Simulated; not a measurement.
Crystal: YN.

```
CELL_PARAMETERS angstrom
0.00000 2.64799 2.64799
2.64799 0.00000 2.64799
2.64799 2.64799 0.00000
ATOMIC_POSITIONS crystal
Y 0.00000 0.00000 0.00000
N 0.25000 0.25000 0.25000
```

The cell comes from a database or a generator and needn't be the stable form of this composition.

| Quantity | Value |
| --- | --- |
| Program | unnamed code |
| Task | relaxation of cell and atoms |
| Functional | PBE0 |
| Potentials or basis | built-in PAW |
| Cutoff | 420 eV (not typed: the program's choice for these potentials) |
| k mesh | 5 × 5 × 5 |
| Occupations | fermi-dirac, width 0.05 eV |
| Spin | no spin polarisation |

At the start: volume 18.57 Å³/atom.

Q: Where does the relaxation end?

A: It ends after 5 steps and the volume is 18.14 Å³/atom (-2.3 %); space group F-43m (No. 216, to 0.05 Å).

Step by step:
| step | energy change (eV) | largest force (eV/Å) | volume (Å³) |
| --- | --- | --- | --- |
| 1 | 0.0000 | 0.0000 | 37.13 |
| 2 | -0.0064 | 0.0000 | 35.80 |
| 3 | -0.0083 | 0.0000 | 36.30 |
| 4 | -0.0083 | 0.0000 | 36.28 |
| 5 | -0.0072 | 0.0000 | 36.28 |

Final structure:
```yaml
crystal:
  lattice:
    - [0.00000, 2.62764, 2.62764]
    - [2.62764, 0.00000, 2.62764]
    - [2.62764, 2.62764, 0.00000]
  atoms:
    - { symbol: Y, position: [0.00000, 0.00000, 0.00000] }
    - { symbol: N, position: [0.25000, 0.25000, 0.25000] }
```

Caveat: the plane-wave basis is chosen anew once the cell has moved, so the energies of steps on either side of that aren't comparable; the PAW data sets come from PBE, with cores solved anew for the run's functional, which leaves a small shift of forces and pressure.

A run of the PBE0 cell relaxation behind this (2 atoms in its input) needed 39 s on 2 threads of Arm Neoverse V1, with a peak memory of 0.75 GiB. Launch command: `dft run input.yaml --threads 2 --pin off --max-ram 5632MiB --backend cpu --events-out ev --progress --plain --runs-dir out`. The host was shared with other jobs. The program was a development build.
